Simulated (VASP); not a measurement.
# TaTiCN under changes of volume

One of the cells (10.744 Å³/atom); the others are scaled copies at fixed shape and fractional positions:

```
CELL_PARAMETERS angstrom
1.55683 0.89883 5.11844
-1.55683 0.89883 5.11844
0.00000 -1.79767 5.11844
ATOMIC_POSITIONS crystal
Ta 0.74694 0.74694 0.74694
Ti 0.25439 0.25439 0.25439
N 0.50071 0.50071 0.50071
C 0.99796 0.99796 0.99796
```

The cell comes from a database or a generator and needn't be the stable form of this composition.

```yaml
Program: VASP 6.6.1
Functional: PBEsol
Potentials_or_basis: VASP PAW PBE potentials, release 64 (Ta_pv, Ti_sv, N, C)
Cutoff: 520 eV
k_mesh: 10 × 10 × 10
Occupations: fermi-dirac, width 0.05 eV
Spin: no spin polarisation
```

```tsv
volume (Å³/atom)	energy over the lowest point (meV/atom)	pressure (GPa)	largest force (eV/Å)
9.901	11.83	11.6	0.384
10.112	1.33	4.3	0.289
10.322	0.00	-2.3	0.200
10.744	21.24	-13.6	0.122
10.954	?	?	?
11.165	69.16	-22.7	0.278
```

Q: What does the run at 10.954 Å³/atom give?

A: Energy over the lowest point 42.22 meV/atom; pressure -18.4 GPa; largest force 0.203 eV/Å.

Worked out: A Birch-Murnaghan fit of order 3 (a polynomial in V^(-2/3)) to the other rows has its minimum at 10.25 Å³/atom with B0 = V·E''(V) = 316 GPa and B' = 4.2 at fixed shape and positions, which overstates the stiffness. It gives 42.15 meV/atom at 10.954 Å³/atom, against the run's 42.22, and -dE/dV = -18.3 GPa, against -18.4.

Energies are extrapolated to zero smearing.

Caveats: the PAW data sets were made with another functional, which shifts forces and pressure a little.

Run times: 6 timed runs behind this (PBEsol equation of state; inputs of 4 atoms) took 2.2 to 2.8 min of wall time each (median 2.3 min), on one MPI rank of Intel Xeon 6975P-C (Granite Rapids). Launch command: `mpirun -np 1 vasp_std > vasp.out`. The hosts were shared with other jobs.
